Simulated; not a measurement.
## MnI₂, settings compared

Launch command:

```bash
dft run input.yaml --threads 1 --pin off --max-ram 2560MiB --backend cpu --events-out ev --progress --plain --runs-dir out
```

input.yaml:

```yaml
crystal:
  lattice:
    - [4.189885, 0.0, 0.0]
    - [-2.094943, 3.628552, 0.0]
    - [0.0, 0.0, 6.868995]
  atoms:
    - { symbol: Mn, position: [0.0, 0.0, 0.0] }
    - { symbol: I, position: [0.33333, 0.66667, 0.25] }
    - { symbol: I, position: [0.66667, 0.33333, 0.75] }
  symmetry: { tolerance: 0.0003 }
kpoints:
  mp_grid: { grid: [5, 5, 3], shift: [0, 0, 0] }
magnetization:
  spin_polarized: false
scf:
  occupations: { method: cold, width: 0.0904 }
hamiltonian:
  pseudopotentials: { kind: paw }
  xc: pbe
basis:
  ecutwfc: 420
output:
  forces: true
  stress: true
  eigenvalues: true
```

Origin of the cell: a database entry, scaled a little.

Output of this run (shortened):

```
SCF iter   1: F=—  HF=-18923.082079 eV  Δρ=7.36e-3  dr2=1.37e-2
SCF iter   2: F=—  HF=-18923.122015 eV  S|Δr|=    0.00e0  Δρ=2.97e-2  dr2=2.50e-1  defer=1
SCF iter   3: F=—  HF=-18923.082236 eV  S|Δr|=    0.00e0  Δρ=4.17e-3  dr2=5.25e-3  defer=1
SCF iter   4: F=—  HF=-18923.081547 eV  S|Δr|=    0.00e0  Δρ=5.80e-4  dr2=2.29e-4  defer=1
SCF iter   5: F=—  HF=-18923.081549 eV  S|Δr|=    0.00e0  Δρ=3.35e-4  dr2=1.02e-4  defer=1
SCF iter   6: F=—  HF=-18923.081540 eV  S|Δr|=    0.00e0  Δρ=3.62e-4  dr2=4.41e-5  defer=1
SCF iter   7: F=—  HF=-18923.081548 eV  S|Δr|=    0.00e0  Δρ=9.32e-5  dr2=6.38e-6  defer=1
SCF iter   8: F=—  HF=-18923.081548 eV  S|Δr|=    0.00e0  Δρ=9.22e-5  dr2=2.29e-6  defer=1
SCF iter   9: F=-18923.081548 eV  HF=-18923.081548 eV  S|Δr|=    0.00e0  Δρ=7.37e-6  dr2=2.05e-8
SCF 1 converged in 9 iterations: F = -18923.081548 eV  dr2 = 2.05e-8
SCF converged after 9 iterations
Stability not checked: this state was not tested for a lower state beside it, because cold or Methfessel-Paxton smearing, or corrected tetrahedra, fill the levels in a way that the test cannot read (fill_not_monotonic; […]
Free energy (F): -18923.081548 eV
Harris-Foulkes:  -18923.081548 eV  (|F-HF|=1.33e-8)
Internal energy: -18923.065294 eV  (E = F + TS)
E sigma→0 (E₀):  -18923.076130 eV
Entropy (-TS):   -0.016254 eV (-5.418 meV/atom)
Fermi energy:    6.703338 eV
--- Per-component energies (eV) ---
  E_band       = -1112.287792
  E_kinetic    = 676.508858
  E_local      = -6899.921203  (includes V_loc(G=0)·N_el)
  E_nonlocal   = 66.467827
  E_hartree    = 3289.405677
  E_xc         = -364.130122
  E_vxc        = -395.039793  (∫ρ·V_xc dr)
  E_paw        = -10936.623788  (= ΣΔE_a)
  E_vpaw       = -1139.106766  (= ΣTr[D̂ρ^β])
  E_aug_tail   = -0.000009  (compensation charges beyond the density's cutoff)
  E_ewald      = -4754.772534
  E_smearing   = -0.016254  (= −TS)
  Σ components = -18923.081548   (vs F -18923.081548, Δ=0.00e0)
--- Forces (eV/Å), atoms counted from 1 ---
  atom   1  Mn     0.000000     0.000000     0.000000
  atom   2  I     -0.000000    -0.000000    -1.651463
  atom   3  I      0.000000     0.000000     1.651463
  max |Σ_I F_I| component: 2.89e-19 eV/Å
--- Stress (GPa, compression-positive) ---
       -7.397991      -0.000000       0.000000
       -0.000000      -7.397991       0.000000
        0.000000       0.000000      -7.896850
  P = ⅓ Tr σ = -7.5643 GPa (-75.643 kbar)
```

The same input was run again with these changes:

1. `hamiltonian.hubbard` default → { sites: [{ species: Mn, l: d, u_eff: 4.0 }], double_counting: fll }; `scf.eigensolver.kind` default → davidson; `basis.precision` default → f64
2. `scf.occupations.width` 0.0904 → 0.001
3. `kpoints.mp_grid.shift` [0, 0, 0] → [0.5, 0.5, 0.5]; `crystal.symmetry` { tolerance: 0.0003 } → { detect: false }; `scf.occupations.width` 0.0904 → default; `scf.occupations.method` cold → tetrahedron_uncorrected
4. `scf.occupations` { method: cold, width: 0.0904 } → default; `scf.max_iter` default → 60

```json
{"run": "base", "end": "converged", "SCF iterations": "9", "P (GPa)": "-7.56", "max force component (eV/Å)": "1.651", "moment (μB)": "–", "ΔE(σ→0) (meV/atom)": "0"}
{"run": "1", "end": "converged", "SCF iterations": "31", "P (GPa)": "-5.25", "max force component (eV/Å)": "1.300", "moment (μB)": "–", "ΔE(σ→0) (meV/atom)": "–"}
{"run": "2", "end": "converged", "SCF iterations": "14", "P (GPa)": "-7.59", "max force component (eV/Å)": "1.642", "moment (μB)": "–", "ΔE(σ→0) (meV/atom)": "2.02"}
{"run": "3", "end": "converged", "SCF iterations": "14", "P (GPa)": "-7.56", "max force component (eV/Å)": "1.665", "moment (μB)": "–", "ΔE(σ→0) (meV/atom)": "2.21"}
{"run": "4", "end": "input refused", "SCF iterations": "0", "P (GPa)": "–", "max force component (eV/Å)": "–", "moment (μB)": "–", "ΔE(σ→0) (meV/atom)": "–"}
```

Energies are compared only where functional, datasets, charge and starting cell are the same.

Caveats of the base run: no spin polarisation, so a magnetic state may lie lower; no spin-orbit coupling, though heavy elements are present; the k mesh is coarse if the cell is a metal.

The base run took 2.8 s of wall time on 1 CPU thread(s) of a shared host, from the program's own first density.
